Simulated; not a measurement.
Two-dimensional strain map in CuPd

Method: DFT PBEsol, scalar-relativistic, plane waves, PAW. Cutoff 420 eV, Γ-centred 16×16×16 k-points, Gaussian smearing of 0.15 eV. No spin polarisation. Energies are free energies at this smearing, counted from the undisturbed cell; pressure is positive in compression.

The undisturbed cell (as given, not relaxed at this level; it stands at -4.6 GPa, and it needn't be the usual structure):

```
CELL_PARAMETERS angstrom
2.98800 0.00000 0.00000
0.00000 2.98800 0.00000
0.00000 0.00000 2.98800
ATOMIC_POSITIONS crystal
Cu 0.00000 0.00000 0.00000
Pd 0.50000 0.50000 0.50000
```

The cell is strained by p along both x and y and by q along z, fractional coordinates fixed. Points are written (p, q).

Energy above the undisturbed cell in meV/atom (a dash: not computed):

```
 p \ q  -0.050  -0.025  0.000  0.025  0.050
-0.050   134.1    81.4   44.4   20.2    7.0
-0.025    41.9    14.1   -0.1   -3.3    2.7
 0.000     2.5    -4.5    0.0   13.9   35.5
 0.025     5.0    15.2   35.2   63.0   97.2
 0.050    40.1    64.7   97.5  136.7  181.0
```

Pressure in GPa:

| p \ q | -0.050 | -0.025 | 0.000 | 0.025 | 0.050 |
| --- | --- | --- | --- | --- | --- |
| -0.050 | 32.7 | 24.4 | 17.2 | 11.0 | 5.7 |
| -0.025 | 17.0 | 10.4 | 4.8 | 0.0 | -4.1 |
| 0.000 | 5.0 | -0.2 | -4.6 | -8.3 | -11.4 |
| 0.025 | -4.0 | -8.1 | -11.5 | -14.3 | -16.6 |
| 0.050 | -10.7 | -13.9 | -16.5 | -18.6 | -20.3 |

Run times: 25 of the runs behind this (PBEsol single point; inputs of 2 atoms) needed 4.4 to 17 s of wall time each (median 11 s), on one thread of Arm Neoverse V1. Launch command: `dft run input.yaml --threads 1 --pin off --max-ram 2560MiB --backend cpu --events-out ev --progress --plain --runs-dir out`. The hosts were shared, and the program was a development build.
